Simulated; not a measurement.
Eu2O3:

```
Eu O
1.0
     3.78830    0.00000    0.00000
    -1.89415    3.28076    0.00000
     0.00000    0.00000    5.82084
Eu O
2 3
Cartesian
  0.0000 2.1872 1.4112
  1.8941 1.0936 4.4096
  0.0000 2.1872 3.7900
  1.8941 1.0936 2.0309
  0.0000 0.0000 0.0000
```

Measurements of this composition are mostly on another form, of space group No. 206.

Base run:

| Property | Result |
| --- | --- |
| Program | unnamed code |
| Functional | r2SCAN |
| Potentials or basis | all-electron LAPW, scalar-relativistic |
| Cutoff | 344 eV |
| Density cutoff | 1374 eV |
| Basis error allowed | 0.002 eV/atom |
| k mesh | 8 × 8 × 5 |
| Occupations | fermi-dirac, width 0.05 eV |
| Spin | collinear spin, ferromagnetic start |
| Starting moments | [7.0, 7.0, 0.0, 0.0, 0.0] μB |

Its results: pressure -1.6 GPa; net moment 12.00 μB per cell; site moments Eu +6.11; O -0.10, -0.15 μB; largest force 0.150 eV/Å.

Task: The run is repeated on the same cell with these changes: functional from r2SCAN to LDA. What comes out?

Result: Pressure -9.0 GPa; net moment 12.00 μB per cell; site moments Eu +6.15; O -0.14, -0.20 μB; largest force 0.365 eV/Å.

Caveats: an open f shell can end in a state above the lowest.

Not every run made on this cell is shown here.

Wall time of the runs with 5 atoms in the input: LDA band structure, 5.9 min; r2SCAN band structure, 8.7 min. They ran on 4 threads of Intel Xeon at 2.5 GHz (Skylake/Cascade Lake). This isn't a like-for-like benchmark. The hosts were shared, and the program was a development build.
